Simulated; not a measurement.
Crystal: PtS.

```
CELL_PARAMETERS angstrom
3.49446 0.00000 0.00000
0.00000 3.49446 0.00000
0.00000 0.00000 6.11629
ATOMIC_POSITIONS crystal
Pt 0.00000 0.50000 0.00000
Pt 0.50000 0.00000 0.50000
S 0.00000 0.00000 0.25000
S 0.00000 0.00000 0.75000
```

The cell comes from a database or a generator and needn't be the stable form of this composition.

Base run:

| Item | Value |
| --- | --- |
| Program | unnamed code |
| Functional | PBEsol |
| Potentials or basis | all-electron LAPW, scalar-relativistic |
| Cutoff | 281 eV (chosen from the basis error) |
| Basis error allowed | 0.002 eV/atom |
| k mesh | 8 × 8 × 5 |
| Occupations | fermi-dirac, width 0.05 eV |
| Spin | no spin polarisation |
| Hubbard terms | Pt d U = 2 eV |

Its results: band gap on the k mesh 0.89 eV, direct; pressure -2.3 GPa.

Q: The run is repeated on the same cell with these changes: hubbard terms from Pt d U = 2 eV to Pt d U = 4 eV. What comes out?

A: Band gap on the k mesh 1.24 eV, indirect (least direct gap 1.35 eV); pressure -1.4 GPa.

Caveats: U is the effective U less J, on atomic orbitals that reach past the spheres; spin-orbit coupling is left out, which moves the levels of the heavy elements; an odd mesh through Γ misses points on the zone boundary, where band edges often lie.

Of two timed runs behind this (inputs of 4 atoms), the shorter took 68 s of wall time and the longer 73 s, on 2 threads of Intel Xeon at 2.5 GHz (Skylake/Cascade Lake). Launch command: `dft run input.yaml --threads 2 --pin off --max-ram 8192MiB --backend cpu --events-out ev --progress --plain --runs-dir out`. The hosts were shared with other jobs. The program was a development build.
